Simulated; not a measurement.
**Ta₃Sn, a database entry at a rescaled volume**

```
CELL_PARAMETERS angstrom
5.35208 0.00000 0.00000
0.00000 5.35208 0.00000
0.00000 0.00000 5.35208
ATOMIC_POSITIONS crystal
Sn 0.00000 0.00000 0.00000
Sn 0.50000 0.50000 0.50000
Ta 0.25000 0.00000 0.50000
Ta 0.50000 0.75000 0.00000
Ta 0.75000 0.00000 0.50000
Ta 0.50000 0.25000 0.00000
Ta 0.00000 0.50000 0.75000
Ta 0.00000 0.50000 0.25000
```

The numbers come from plane-wave PAW DFT: PBE, no spin polarisation, 420 eV, 6×6×6 Γ-centred k points, fermi-dirac occupations (width 0.1 eV). Nothing was relaxed.

**Question.** Is the cell too large or too small?

**Answer.** The pressure is -3.1 GPa (compression positive), so with the atoms held at these fractions the cell would first shrink.

**Question.** Which element gives electrons and which takes them?

**Answer.** Bader charges in e: Ta +0.25, Sn -0.75. In the mean Ta gives up most and Sn takes most.

**Question.** What happens at the Fermi level?

**Answer.** It is a metal, with about 9.5 states/eV a cell as the mean within 0.25 eV of the Fermi level, mostly Ta d (87 %).

**Question.** Is it stable against the elements?

**Answer.** -0.04 eV an atom against the elements' usual phases (free molecules for gases, crystals otherwise, with no correction for O₂ or N₂), too near zero to call. Relaxing would lower it.

**Question.** What do density and ELF say about some of the short contacts?

**Answer.** Ta–Ta at 2.68 Å: least valence density 0.45 e/Å³ and ELF 0.39 there. Sn–Ta at 2.99 Å: least valence density 0.23 e/Å³ and ELF 0.24 there. These are pseudo-fields; inside the PAW spheres they differ from the all-electron ones.

Origin: a database entry at a rescaled volume.

Time and hardware: the run behind this (8 atoms in its input) took 98 s on one thread (processor not recorded). The program was a development build.
